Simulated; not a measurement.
# Ti2Co (Fd-3m): equation of state

How stiff is Ti2Co (Fd-3m)? Energies and pressures are computed at volumes on both sides of the relaxed cell and fitted.

Program: an electronic-structure code. Level of theory: DFT r²SCAN, scalar-relativistic, plane waves, PAW. These are calculated values, not measurements.

3 further runs of the same task are left out: 3 that didn't finish. Runs told in other sessions of the task aren't counted.

## Step 1: The system as given

Symmetry: Fd-3m, No. 227, cubic system. Conventional cell: a = 7.149 Å, b = 7.149 Å, c = 7.149 Å, α = 90.00°, β = 90.00°, γ = 90.00°. Around Ti (site symmetry -3m) lie 6 Ti at 2.53 Å and 6 Co at 2.96 Å. Co (site symmetry -43m) has 12 Ti at 2.96 Å and 4 Co at 3.10 Å in its first shell of neighbours.

Coordinates:

```
CELL_PARAMETERS angstrom
0.00000 3.57467 3.57467
3.57467 0.00000 3.57467
3.57467 3.57467 0.00000
ATOMIC_POSITIONS crystal
Ti 0.12500 0.12500 0.12500
Ti 0.62500 0.12500 0.12500
Ti 0.12500 0.12500 0.62500
Ti 0.12500 0.62500 0.12500
Co 0.50000 0.50000 0.50000
Co 0.75000 0.75000 0.75000
```

This cell comes from an earlier session at r²SCAN: 15.226 Å³/atom at 0.00 GPa, on a 8×8×8 mesh.

Volume factors to run: 0.980, 1.020, 0.960, 1.040, 1.070.

## Step 2: Volume × 0.980

The input, input.yaml:

```yaml
crystal:
  lattice:
    - [0.0, 3.5506812882, 3.5506812882]
    - [3.5506812882, 0.0, 3.5506812882]
    - [3.5506812882, 3.5506812882, 0.0]
  atoms:
    - { symbol: Ti, position: [0.125, 0.125, 0.125] }
    - { symbol: Ti, position: [0.625, 0.125, 0.125] }
    - { symbol: Ti, position: [0.125, 0.125, 0.625] }
    - { symbol: Ti, position: [0.125, 0.625, 0.125] }
    - { symbol: Co, position: [0.5, 0.5, 0.5], spin: 2.1 }
    - { symbol: Co, position: [0.75, 0.75, 0.75], spin: 2.1 }
basis:
  ecutwfc: 500
  ecutrho_ratio: 4
kpoints:
  mp_grid: { grid: [8, 8, 8] }
hamiltonian:
  xc: r2scan
scf:
  occupations: { method: gaussian, width: 0.05 }
output:
  forces: true
  stress: true
  eigenvalues: true
  populations: true
magnetization:
  spin_polarized: true
```

Started as:

```
> dft run input.yaml --threads 4 --pin off --max-ram 7168MiB --backend cpu --events-out ev --progress --plain --runs-dir out
```

The log of the run (excerpt; [...] marks lines left out):

```text
Warning: RAYON_NUM_THREADS=4 ignored (pool sized by the plan → 4); use --threads N
[...]
Pseudopotentials: kind: paw
Pseudopotential: Ti, paw, valence charge 12, recommended cutoff 500 eV (meta_gga), Ti.paw
Pseudopotential: Co, paw, valence charge 17, recommended cutoff 500 eV (meta_gga), Co.paw
Functional definition: r2SCAN
[...]
Crystal: 6 atoms, lattice volume = 89.529 Å³
Basis set: ecut = 500 eV, 2229 PW (Γ), exchange–correlation on 160×160×160 points (64 copies of the dense FFT grid, shifted against one another)
Bands: 52, of which v1, the nominal top of the filled ones, is band 41 counted from 1 (40 counted from 0)
Symmetry: 48 space group operations
[...]
  atom   3  Ti     0.00000000    -0.00000000    -0.00000000
  atom   4  Ti     0.00000000    -0.00000000    -0.00000000
  atom   5  Co    -0.00000000    -0.00000000    -0.00000000
  atom   6  Co     0.00000000     0.00000000     0.00000000
[...]
--- Stress (GPa, compression-positive) ---
        1.907053       0.000000       0.000000
        0.000000       1.907053      -0.000000
        0.000000      -0.000000       1.907053
  P = ⅓ Tr σ = 1.9071 GPa (19.071 kbar)
--- Band table (eV; the first three rows and the last of 58) ---
[...]
--- Löwdin populations: 6 sites ---
  site symbol       q [e]    m [muB]
     0     Ti     11.9656    -0.6725
     1     Ti     11.9656    -0.6725
     2     Ti     11.9656    -0.6725
     3     Ti     11.9656    -0.6725
     4     Co     16.5697     1.8867
     5     Co     16.5697     1.8867
  spilling = 0.012175 (of n_electrons = 82.000000)
```

Wall time 29 s (4 threads of Arm Neoverse V1, shared host); peak memory 0.91 GiB.

Result: volume 14.922 Å³/atom, pressure 1.91 GPa, metallic, spin moments in the atoms' spheres Ti -0.47; Co 1.89 μB.

## Step 3: At 1.020 of the relaxed volume

input.yaml: that of step 2 with these lines changed.

```diff
@@ -2,5 +2,5 @@
   lattice:
-    - [0.0, 3.5506812882, 3.5506812882]
-    - [3.5506812882, 0.0, 3.5506812882]
-    - [3.5506812882, 3.5506812882, 0.0]
+    - [0.0, 3.5983471276, 3.5983471276]
+    - [3.5983471276, 0.0, 3.5983471276]
+    - [3.5983471276, 3.5983471276, 0.0]
   atoms:
```

Started as:

```
> dft run input.yaml --threads 4 --pin off --max-ram 7168MiB --backend cpu --events-out ev --progress --plain --runs-dir out
```

The log of the run (excerpt; [...] marks lines left out):

```text
Warning: RAYON_NUM_THREADS=4 ignored (pool sized by the plan → 4); use --threads N
[...]
[... 4 set-up lines as earlier in the session ...]
[...]
Crystal: 6 atoms, lattice volume = 93.184 Å³
[...]
        0.000000      -1.820572       0.000000
        0.000000       0.000000      -1.820572
  P = ⅓ Tr σ = -1.8206 GPa (-18.206 kbar)
--- Band table (eV; the first three rows and the last of 58) ---
[...]
--- Löwdin populations: 6 sites ---
  site symbol       q [e]    m [muB]
     0     Ti     11.9580    -0.7834
     1     Ti     11.9580    -0.7834
     2     Ti     11.9580    -0.7834
     3     Ti     11.9580    -0.7834
     4     Co     16.5672     1.9380
     5     Co     16.5672     1.9380
  spilling = 0.012602 (of n_electrons = 82.000000)
```

Wall time 2 min (4 threads of Arm Neoverse V1, shared host); peak memory 2.3 GiB.

Result: volume 15.531 Å³/atom, pressure -1.82 GPa, a metal on this mesh, spin moments in the atoms' spheres Ti -0.56; Co 1.94 μB.

## Step 4: Volume × 0.960

The input, input.yaml:

```yaml
crystal:
  lattice:
    - [0.0, 3.5263607901, 3.5263607901]
    - [3.5263607901, 0.0, 3.5263607901]
    - [3.5263607901, 3.5263607901, 0.0]
  atoms:
    - { symbol: Ti, position: [0.125, 0.125, 0.125] }
    - { symbol: Ti, position: [0.625, 0.125, 0.125] }
    - { symbol: Ti, position: [0.125, 0.125, 0.625] }
    - { symbol: Ti, position: [0.125, 0.625, 0.125] }
    - { symbol: Co, position: [0.5, 0.5, 0.5], spin: 2.08 }
    - { symbol: Co, position: [0.75, 0.75, 0.75], spin: 2.08 }
basis:
  ecutwfc: 500
  ecutrho_ratio: 4
kpoints:
  mp_grid: { grid: [8, 8, 8] }
hamiltonian:
  xc: r2scan
scf:
  occupations: { method: gaussian, width: 0.05 }
output:
  forces: true
  stress: true
  eigenvalues: true
  populations: true
magnetization:
  spin_polarized: true
```

Started as:

```
> dft run input.yaml --threads 4 --pin off --max-ram 7168MiB --backend cpu --events-out ev --progress --plain --runs-dir out
```

The log of the run:

```text
Warning: RAYON_NUM_THREADS=4 ignored (pool sized by the plan → 4); use --threads N
Engine: dft, aarch64-unknown-linux-gnu
[... 4 set-up lines as earlier in the session ...]
  parameter k0 = 0.174
  parameter k1 = 0.065
  parameter a1 = 4.9479
  exchange = r2scan_x(k0 = k0, k1 = k1, a1 = a1)
  correlation = r2scan_c
Crystal: 6 atoms, lattice volume = 87.702 Å³
Basis set: ecut = 500 eV, 2229 PW (Γ), exchange–correlation on 160×160×160 points (64 copies of the dense FFT grid, shifted against one another)
Bands: 52, of which v1, the nominal top of the filled ones, is band 41 counted from 1 (40 counted from 0)
[... 1 set-up line as earlier in the session ...]
Space group: Fd-3m (ITA 227), of the structure as read, at distance tolerance 4.4e-5 Å
Magnetic group: BNS 227.128 (UNI 1630), of the structure as read, at distance tolerance 4.4e-5 Å
k-points: 29 of 512
Non-local potential: Ti, projectors of the file, l = 0: 3, l = 1: 2, l = 2: 3, l = 3: 1
Non-local potential: Co, projectors of the file, l = 0: 3, l = 1: 2, l = 2: 3, l = 3: 1
PAW form: soft (Blöchl's): semilocal exchange-correlation on the pseudo side does not see the compensation charge
PAW frozen core: Ti, regenerated for the run's functional (the file was generated under x = pbe(κ = 0.804, μ = 0.2195149727645171), c = pbe(β = 0.06672455060314922))
PAW frozen core: Co, regenerated for the run's functional (the file was generated under x = pbe(κ = 0.804, μ = 0.2195149727645171), c = pbe(β = 0.06672455060314922))
PAW one-centre angular grid: Ti, 590 points (default); XC on 160 Gauss nodes
PAW one-centre angular grid: Co, 590 points (default); XC on 160 Gauss nodes
Initial density: superposition of atomic densities (chi_scale 0.1, normalization cell)
Starting moments: Σ|m| = 4.16 μB on 2 of 6 sites
Initial wavefunctions: pseudopotential atomic-orbital guess
Functional: x = r2scan, c = r2scan; τ floored in thin density (d = 2e-4 eV/Å³)
SCF iter   1: F=—  HF=-20278.449422 eV  |F-HF|=—  |Δ(HF+E_count)|=         —  Δρ=7.22e-2 (↑3.77e-2 ↓7.22e-2)  dr2=1.06e1  dr2_τ=9.35e-2  dr2_m=4.00e-1  M=3.381 μB ∫|m|=5.194 μB  β_m=1.00  ethr=3.10e-3  ⟨swp⟩=5.0  Hψ=9686  notcnv=0
Mixer restart at iter 1: flushing history
preconditioner: auto → Kerker (q_TF=auto, 2.698 Å⁻¹)  [metal: Δε(μ)=0.007 eV  Ē_g=3.926 eV  σ=0.050 eV  W_gap=0.08  n_scr=26 (ndim 8)  ℏωp=23.1 eV  f_vac=0.000  D(μ)=4.43/eV (n_scr^D=50)]
spin=Collinear: Kerker preconditioning applied to the charge; magnetization (m = ρ↑ − ρ↓) channel mixes plain (no charge-response kernel on spin).
SCF iter   2: F=—  HF=-20276.778011 eV  |F-HF|=—  |Δ(HF+E_count)|=    1.67e0  Δρ=1.91e-2 (↑1.91e-2 ↓1.83e-2)  dr2=1.72e0  dr2_τ=2.90e-2  dr2_m=2.43e-2  M=3.096 μB ∫|m|=5.476 μB  β_m=1.00  ethr=3.10e-3  ⟨swp⟩=2.2  Hψ=5545  notcnv=0  defer=257  κ⁻¹=1.0e0(r=1)
SCF iter   3: F=—  HF=-20276.846555 eV  |F-HF|=—  |Δ(HF+E_count)|=   6.85e-2  Δρ=1.49e-2 (↑1.32e-2 ↓1.49e-2)  dr2=7.37e-1  dr2_τ=8.30e-3  dr2_m=7.54e-3  M=2.857 μB ∫|m|=5.571 μB  β_m=1.00  ethr=2.09e-3  ⟨swp⟩=2.0  Hψ=3718  notcnv=0  defer=260  κ⁻¹=2.2e-2(r=2)
SCF iter   4: F=—  HF=-20277.243730 eV  |F-HF|=—  |Δ(HF+E_count)|=   3.97e-1  Δρ=1.03e-2 (↑6.99e-3 ↓1.03e-2)  dr2=1.94e-1  dr2_τ=1.73e-3  dr2_m=3.55e-3  M=2.564 μB ∫|m|=5.551 μB  β_m=1.00  ethr=8.99e-4  ⟨swp⟩=2.7  Hψ=4611  notcnv=0  defer=260  κ⁻¹=1.1e-2(r=3)
SCF iter   5: F=—  HF=-20277.480357 eV  |F-HF|=—  |Δ(HF+E_count)|=         —  Δρ=1.61e-2 (↑5.21e-3 ↓1.61e-2)  dr2=2.80e-1  dr2_τ=1.08e-3  dr2_m=6.42e-2  M=2.095 μB ∫|m|=5.342 μB  β_m=1.00  ethr=2.37e-4  ⟨swp⟩=2.8  Hψ=5712  notcnv=0  defer=251
Mixer restart at iter 5: flushing history
SCF iter   6: F=—  HF=-20277.491741 eV  |F-HF|=—  |Δ(HF+E_count)|=   1.14e-2  Δρ=7.69e-3 (↑4.67e-3 ↓7.69e-3)  dr2=1.67e-1  dr2_τ=7.10e-4  dr2_m=6.71e-3  M=1.951 μB ∫|m|=5.362 μB  β_m=1.00  ethr=2.37e-4  ⟨swp⟩=2.1  Hψ=3746  notcnv=0  defer=249  κ⁻¹=1.0e0(r=1)
SCF iter   7: F=—  HF=-20277.503673 eV  |F-HF|=—  |Δ(HF+E_count)|=   1.19e-2  Δρ=3.79e-3 (↑3.79e-3 ↓2.90e-3)  dr2=3.83e-2  dr2_τ=3.01e-4  dr2_m=2.26e-3  M=1.690 μB ∫|m|=5.528 μB  β_m=1.00  ethr=2.03e-4  ⟨swp⟩=2.1  Hψ=4359  notcnv=0  defer=250  κ⁻¹=9.6e-2(r=2)
SCF iter   8: F=—  HF=-20277.518463 eV  |F-HF|=—  |Δ(HF+E_count)|=   1.48e-2  Δρ=3.39e-3 (↑3.09e-3 ↓3.39e-3)  dr2=7.22e-3  dr2_τ=4.79e-4  dr2_m=3.96e-3  M=1.376 μB ∫|m|=5.852 μB  β_m=1.00  ethr=4.68e-5  ⟨swp⟩=2.1  Hψ=4644  notcnv=0  defer=241  κ⁻¹=7.0e-3(r=3)
[... 6 lines left out ...]
SCF iter  14: F=—  HF=-20277.573867 eV  |F-HF|=—  |Δ(HF+E_count)|=   5.22e-5  Δρ=2.51e-4 (↑2.51e-4 ↓2.12e-4)  dr2=8.76e-5  dr2_τ=1.53e-6  dr2_m=6.90e-6  M=1.001 μB ∫|m|=6.512 μB  β_m=1.00  ethr=3.51e-7  ⟨swp⟩=2.0  Hψ=4983  notcnv=0  defer=228  κ⁻¹=1.0e-3(r=5)
SCF iter  15: F=—  HF=-20277.573994 eV  |F-HF|=—  |Δ(HF+E_count)|=   1.27e-4  Δρ=1.60e-4 (↑1.12e-4 ↓1.60e-4)  dr2=3.68e-5  dr2_τ=4.30e-7  dr2_m=1.18e-6  M=0.965 μB ∫|m|=6.550 μB  β_m=1.00  ethr=1.07e-7  ⟨swp⟩=2.0  Hψ=5183  notcnv=0  defer=228  κ⁻¹=5.5e-4(r=6)
SCF iter  16: F=—  HF=-20277.574039 eV  |F-HF|=—  |Δ(HF+E_count)|=   4.49e-5  Δρ=1.24e-4 (↑5.52e-5 ↓1.24e-4)  dr2=1.99e-5  dr2_τ=1.04e-7  dr2_m=2.55e-6  M=0.967 μB ∫|m|=6.548 μB  β_m=1.00  ethr=4.49e-8  ⟨swp⟩=2.0  Hψ=5409  notcnv=0  defer=228  κ⁻¹=3.4e-4(r=7)
SCF iter  17: F=—  HF=-20277.574043 eV  |F-HF|=—  |Δ(HF+E_count)|=   4.66e-6  Δρ=9.10e-5 (↑3.48e-5 ↓9.10e-5)  dr2=1.23e-5  dr2_τ=4.71e-8  dr2_m=9.49e-7  M=0.961 μB ∫|m|=6.552 μB  β_m=1.00  ethr=2.43e-8  ⟨swp⟩=2.0  Hψ=3895  notcnv=0  defer=228  κ⁻¹=4.7e-5(r=8)
SCF iter  18: F=—  HF=-20277.574042 eV  |F-HF|=—  |Δ(HF+E_count)|=   1.40e-6  Δρ=3.66e-5 (↑2.55e-5 ↓3.66e-5)  dr2=2.89e-6  dr2_τ=1.77e-8  dr2_m=9.28e-8  M=0.960 μB ∫|m|=6.552 μB  β_m=1.00  ethr=1.50e-8  ⟨swp⟩=2.0  Hψ=3877  notcnv=0  defer=228  κ⁻¹=3.7e-5(r=8)
SCF iter  19: F=—  HF=-20277.574044 eV  |F-HF|=—  |Δ(HF+E_count)|=   1.95e-6  Δρ=1.15e-5 (↑1.03e-5 ↓1.15e-5)  dr2=2.09e-7  dr2_τ=4.29e-9  dr2_m=3.42e-8  M=0.963 μB ∫|m|=6.549 μB  β_m=1.00  ethr=3.53e-9  ⟨swp⟩=2.2  Hψ=4805  notcnv=0  defer=228  κ⁻¹=2.7e-5(r=8)
SCF iter  20: F=—  HF=-20277.574044 eV  |F-HF|=—  |Δ(HF+E_count)|=   1.64e-7  Δρ=1.57e-5 (↑8.09e-6 ↓1.57e-5)  dr2=2.57e-7  dr2_τ=2.33e-9  dr2_m=2.98e-8  M=0.963 μB ∫|m|=6.549 μB  β_m=1.00  ethr=2.55e-10  ⟨swp⟩=2.0  Hψ=5410  notcnv=0  defer=228  κ⁻¹=1.9e-5(r=8)
SCF iter  21: F=—  HF=-20277.574043 eV  |F-HF|=—  |Δ(HF+E_count)|=   1.90e-7  Δρ=7.03e-6 (↑4.16e-6 ↓7.03e-6)  dr2=7.18e-8  dr2_τ=4.29e-10  dr2_m=2.36e-9  M=0.963 μB ∫|m|=6.549 μB  β_m=1.00  ethr=2.55e-10  ⟨swp⟩=2.0  Hψ=4004  notcnv=0  defer=228  κ⁻¹=3.7e-6(r=8)
SCF iter  22: F=—  HF=-20277.574043 eV  |F-HF|=—  |Δ(HF+E_count)|=   9.08e-9  Δρ=2.50e-6 (↑1.84e-6 ↓2.50e-6)  dr2=7.58e-9  dr2_τ=9.07e-11  dr2_m=5.34e-10  M=0.963 μB ∫|m|=6.549 μB  β_m=1.00  ethr=8.76e-11  ⟨swp⟩=2.0  Hψ=3989  notcnv=0  defer=228  κ⁻¹=2.4e-6(r=8)
SCF iter  23: F=-20277.574043 eV  HF=-20277.574043 eV  |F-HF|=1.89e-8  |Δ(HF+E_count)|=   1.36e-8  Δρ=4.25e-6 (↑8.54e-7 ↓4.25e-6)  dr2=2.41e-8  dr2_τ=1.02e-10  dr2_m=2.67e-9  M=0.962 μB ∫|m|=6.550 μB  ethr=9.24e-12  ⟨swp⟩=7.2  Hψ=11122  notcnv=0
SCF 1 converged in 23 iterations: F = -20277.574043 eV  dr2 = 2.41e-8
this state was not tested for a lower state beside it, because the mixer in use, unlike msr1, does not test its closes by its own steps (another_mixer; see scf.mixing.algorithm and scf.lower_state_search)
SCF converged after 23 iterations
Magnetization: 0.9625 μB (41.4812 up, 40.5188 down)
Absolute magnetization: 6.5496 μB (∫|ρ↑−ρ↓|, with the PAW one-centre terms)
Spin contamination: 2.3086 ħ² per cell (⟨S²⟩ above its minimum at these occupations)
Per-site moments (μB) at R_I (Å): [(-0.4343345672285237, 1.0285743713809004), (-0.43433456722852354, 1.0285743713809004), (-0.43433456722852415, 1.0285743713809004), (-0.43433456722852365, 1.0285743713809004), (1.8569986189481122, 1.2061103604188632), (1.8569986189481127, 1.2061103604188632)]
Free energy (F): -20277.574043 eV
Harris-Foulkes:  -20277.574043 eV  (|F-HF|=1.89e-8)
Internal energy: -20277.564377 eV  (E = F + TS)
E sigma→0 (E₀):  -20277.569210 eV
Entropy (-TS):   -0.009667 eV (-1.611 meV/atom)
Fermi energy:    14.894529 eV
--- Per-component energies (eV) ---
  E_band       = -1246.652654
  E_kinetic    = 2009.695806
  E_local      = -9636.804051  (includes V_loc(G=0)·N_el)
  E_nonlocal   = 948.399807
  E_hartree    = 4050.182430
  E_xc         = -687.914298
  E_vxc        = -993.712294  (∫ρ·V_xc dr)
  E_paw        = -7278.924274  (= ΣΔE_a)
  E_vpaw       = -1741.426791  (= ΣTr[D̂ρ^β])
  E_aug_tail   = 0.000451  (compensation charges beyond the density's cutoff)
  E_vtau       = 66.818848  (kinetic-family band-sum trace: ∫τ·v_τ [+ j·A + Jᵃ·Aᵃ] dr)
  E_ewald      = -9680.596007
  E_core_change = -1.604241  (= ΣΔE_core)
  E_smearing   = -0.009667  (= −TS)
  E_closure    = -0.000000  (closes the sum)
  Σ components = -20277.574043   (vs F -20277.574043, Δ=0.00e0)
--- Forces (eV/Å), atoms counted from 1 ---
  atom   1  Ti     0.00000000     0.00000000     0.00000000
  atom   2  Ti     0.00000000     0.00000000     0.00000000
  atom   3  Ti     0.00000000     0.00000000    -0.00000000
  atom   4  Ti     0.00000000    -0.00000000    -0.00000000
  atom   5  Co     0.00000000    -0.00000000    -0.00000000
  atom   6  Co     0.00000000    -0.00000000    -0.00000000
  max |Σ_I F_I| component: 2.31e-18 eV/Å
--- Stress (GPa, compression-positive) ---
        4.116453      -0.000000      -0.000000
        0.000000       4.116453      -0.000000
       -0.000000       0.000000       4.116453
  P = ⅓ Tr σ = 4.1165 GPa (41.165 kbar)
--- Band table (eV; the first three rows and the last of 58) ---
  k-point 0 ↑: bands = ["-85.1413", "-85.1395", "-46.9250", "-46.9250", "-46.9250", "-46.9165", "-46.9165", "-46.9165", "-43.6038", "-43.1474", "-43.1474", "-43.1474", "-20.1370", "-19.1002", "-19.1002", "-19.1002", "-18.7776", "-18.7776", "-18.0625", "-18.0625", "-18.0625", "-17.8395", "-17.8395", "-17.8395", "8.1632", "10.9133", "11.4534", "11.4534", "11.4534", "12.0215", "12.0215", "12.0215", "12.1004", "12.1004", "12.7373", "12.7373", "12.7867", "12.7867", "12.7867", "14.5596", "14.5596", "14.5596", "15.2711", "15.2711", "18.1074", "18.4653", "18.4653", "18.4653", "18.6392", "18.6392", "18.6392", "18.9318"]
  k-point 1 ↑: bands = ["-85.1412", "-85.1396", "-46.9251", "-46.9251", "-46.9249", "-46.9167", "-46.9164", "-46.9164", "-43.5914", "-43.1608", "-43.1474", "-43.1474", "-20.0858", "-19.0882", "-19.0772", "-19.0772", "-18.7672", "-18.7672", "-18.0902", "-18.0902", "-18.0624", "-17.9147", "-17.8488", "-17.8488", "8.3352", "11.0367", "11.4658", "11.4658", "11.4801", "11.8630", "11.9788", "11.9788", "12.1081", "12.1081", "12.7300", "12.7300", "12.8402", "12.9505", "12.9505", "14.4274", "14.6311", "14.6311", "15.3141", "15.3141", "17.7128", "17.8565", "17.8565", "18.0749", "18.6034", "18.6034", "18.6175", "18.9130"]
  k-point 2 ↑: bands = ["-85.1411", "-85.1397", "-46.9253", "-46.9253", "-46.9247", "-46.9170", "-46.9162", "-46.9162", "-43.5574", "-43.1971", "-43.1476", "-43.1476", "-19.9531", "-19.0424", "-19.0230", "-19.0230", "-18.7268", "-18.7268", "-18.1777", "-18.1777", "-18.1227", "-18.0623", "-17.8652", "-17.8652", "8.8297", "11.2169", "11.4216", "11.5083", "11.5083", "11.8481", "11.8917", "11.8917", "12.1295", "12.1295", "12.7012", "12.7012", "12.8127", "13.3777", "13.3777", "14.0903", "14.7742", "14.7742", "15.4833", "15.4833", "16.7374", "17.0942", "17.0942", "17.4844", "18.3941", "18.3941", "18.5659", "18.8774"]
  k-point 28 ↓: bands = ["-82.2400", "-82.2400", "-44.0780", "-44.0780", "-44.0661", "-44.0661", "-44.0590", "-44.0590", "-43.9109", "-43.9109", "-43.6818", "-43.6818", "-19.7871", "-19.7871", "-19.4155", "-19.4155", "-19.1204", "-19.1204", "-19.1038", "-19.1038", "-18.7856", "-18.7856", "-18.5141", "-18.5141", "10.9011", "10.9011", "11.7661", "11.7661", "13.0960", "13.0960", "13.3287", "13.3287", "13.8018", "13.8018", "13.9925", "13.9925", "14.0770", "14.0770", "14.3524", "14.3524", "15.0569", "15.0569", "15.6620", "15.6620", "15.9825", "15.9825", "16.7011", "16.7011", "16.8650", "16.8650", "17.4304", "17.4304"]
--- Löwdin populations: 6 sites ---
  site symbol       q [e]    m [muB]
     0     Ti     11.9687    -0.6293
     1     Ti     11.9687    -0.6293
     2     Ti     11.9687    -0.6293
     3     Ti     11.9687    -0.6293
     4     Co     16.5727     1.8533
     5     Co     16.5727     1.8533
  spilling = 0.011950 (of n_electrons = 82.000000)
```

Run time: 29 s. Hardware: 4 threads of Arm Neoverse V1, shared host; peak memory 0.91 GiB.

In short: volume 14.617 Å³/atom, pressure 4.12 GPa, metallic, spin moments in the atoms' spheres Ti -0.43; Co 1.86 μB.

(Part 1 of 2 ends here.)
